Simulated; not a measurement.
A run of the program is set up as follows.

input.yaml

```yaml
crystal:
  lattice:
    - [3.8634827889, 0.0, 0.0]
    - [-1.9317413945, 3.3458742423, 0.0]
    - [0.0, 0.0, 6.34144315]
  atoms:
    - { symbol: P, position: [0.6666666667, 0.3333333333, 0.874931] }
    - { symbol: P, position: [0.3333333333, 0.6666666667, 0.374931] }
    - { symbol: Al, position: [0.6666666667, 0.3333333333, 0.500069] }
    - { symbol: Al, position: [0.3333333333, 0.6666666667, 6.9e-05] }
hamiltonian:
  xc: lda
  pseudopotentials: { kind: paw }
kpoints:
  mp_grid: { grid: [8, 8, 4] }
  band_path:
    path:
      - [[0.0, 0.0, 0.0], [0.5, 0.0, 0.0], [0.3333333333, 0.3333333333, 0.0], [0.0, 0.0, 0.0], [0.0, 0.0, 0.5], [0.5, 0.0, 0.5], [0.3333333333, 0.3333333333, 0.5], [0.0, 0.0, 0.5]]
      - [[0.5, 0.0, 0.5], [0.5, 0.0, 0.0]]
      - [[0.3333333333, 0.3333333333, 0.0], [0.3333333333, 0.3333333333, 0.5]]
    npoints: 14
scf:
  occupations: { method: fermi_dirac, width: 0.05 }
  n_extra_bands: 10
output:
  forces: true
  stress: true
  eigenvalues: true
  fatbands: true
```

Potentials or basis: built-in PAW.

Command:

```console
$ dft run input.yaml --threads 2 --pin off --max-ram 5632MiB --backend cpu --events-out ev --progress --plain --runs-dir out
```

Estimate the band gap on the k mesh.

1.80 eV, indirect (least direct gap 2.26 eV).

What does it give for the band gap along the path?

1.80 eV, indirect (least direct gap 2.26 eV).

Predict the pressure.

-1.9 GPa.

Forces in eV/Å, atoms in the order of the input:
```
P    0.000  0.000  0.002
P    0.000  0.000  0.002
Al   0.000  0.000 -0.002
Al   0.000  0.000 -0.002
```

Caveat: the PAW data sets come from PBE, with cores solved anew for the run's functional, which leaves a small shift of forces and pressure.
